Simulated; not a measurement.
Compressing Re$_{2}$C: a fit and a missing row

Re$_{2}$C, P6_3/mmc, a = 2.859 Å, c = 9.892 Å. The structure is a Materials Project entry; whether it is the stable form wasn't checked. The program: PBE, PAW, 420 eV, Γ-centred 12×12×4 mesh on 6 atoms, Gaussian smearing 0.10 eV; no spin polarisation. Shape and atoms are relaxed at each volume; pressure is positive in compression.

```
V (Å³/atom) P (GPa)
     10.270        ?
     10.620    46.41
     10.970    28.33
     11.320    13.00
     11.670     0.01
     12.020   -11.01
     12.370   -20.32
     12.837   -30.53
```

Task: Take V0 = 11.670 Å³/atom, count pressures from its P0 = 0.01 GPa, fit the third-order Birch–Murnaghan form to the other rows, and predict the missing pressure.

Result: With the Eulerian strain f = ½[(V0/V)^(2/3) − 1] and y = (P − P0)/[3f(1 + 2f)^(5/2)], the form is the line y = B0 + 1.5 B0 (B0′ − 4) f. Rows (f, y): 0.03244, 407.4; 0.02105, 404.5; 0.01025, 401.5; -0.00975, 395.8; -0.01905, 392.0; -0.03078, 387.7. Means f = 0.0006933, y = 398.15; Σ(Δf)² = 0.003003, ΣΔfΔy = 0.9298; the slope is their ratio. y = 397.9 + 309.6 f GPa, so B0 = 397.9 GPa and B0′ = 4 + 2 × (309.6)/(3 × 397.9) = 4.52. At V = 10.270, f = 0.04447, y = 411.67 and P = 67.97 GPa. The run gave 67.74 GPa, so the fit is 0.23 GPa too high, a small miss on the scale of the series.

Spin–orbit coupling is left out, which can shift energies with elements as heavy as these.

Cost: 8 runs of about 3 core-minutes in all, on Intel Xeon Platinum 8581C (Emerald Rapids) (shared hosts).